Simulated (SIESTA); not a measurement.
The system is NbAl3.

```
Nb Al
1.0
    -1.91698    1.91698    4.29245
     1.91698   -1.91698    4.29245
     1.91698    1.91698   -4.29245
Nb Al
1 3
Direct
  0.00000 0.00000 0.00000
  0.25000 0.75000 0.50000
  0.75000 0.25000 0.50000
  0.50000 0.50000 0.00000
```

The cell comes from a database or a generator and needn't be the stable form of this composition.

- Program: SIESTA 5.4.2
- Task: single point
- Functional: PBEsol
- Potentials or basis: PseudoDojo 0.4 standard (PBEsol files)
- Basis: DZP (energy shift 0.003 Ry; two zetas on semicore shells)
- Grid cutoff: 800 Ry
- Energy shift: 0.003 Ry
- k mesh: 10 × 10 × 10
- Occupations: fermi-dirac, width 0.05 eV
- Spin: no spin polarisation

On this cell: pressure -0.9 GPa; largest force under 0.003 eV/Å; band gap on the k mesh none (metal or under the smearing width).

The same run follows on a disturbed copy (atoms moved at random, drawn with an rms of 0.05 Å):

```xyz
4
Lattice="-1.9170 1.9170 4.2925 1.9170 -1.9170 4.2925 1.9170 1.9170 -4.2925" Properties=species:S:1:pos:R:3 pbc="T T T"
Nb   -0.0334    0.0396    0.0188
Al    2.0173    0.0549    2.1671
Al    0.0240    1.9186    2.1226
Al    0.0046    0.0717    4.3260
```

Q: What changes?

A: The energy (extrapolated to zero smearing) moves by +18.2 meV/atom; pressure -0.4 GPa; largest force 0.838 eV/Å; band gap on the k mesh none (metal or under the smearing width).

Forces in eV/Å, atoms in the order of the input:
```
Nb   0.726  0.180 -0.251
Al  -0.787 -0.286  0.035
Al   0.234  0.426  0.334
Al  -0.173 -0.320 -0.118
```

Stress tensor (GPa, compression positive):
```
-0.24  0.36  0.28
 0.36 -0.71 -0.22
 0.28 -0.22 -0.17
```

Caveats: the basis of atomic orbitals isn't converged, which shifts pressures, moduli and gaps.

Run times: of two timed runs behind this (PBEsol single point; inputs of 4 atoms), the shorter took 9.7 min of wall time and the longer 10 min, on one thread of Intel Xeon Platinum 8175M (Skylake/Cascade Lake). Launch command of the longer: `siesta < NbAl3.fdf > NbAl3.out 2>&1`. The hosts were shared, so the times are rough.
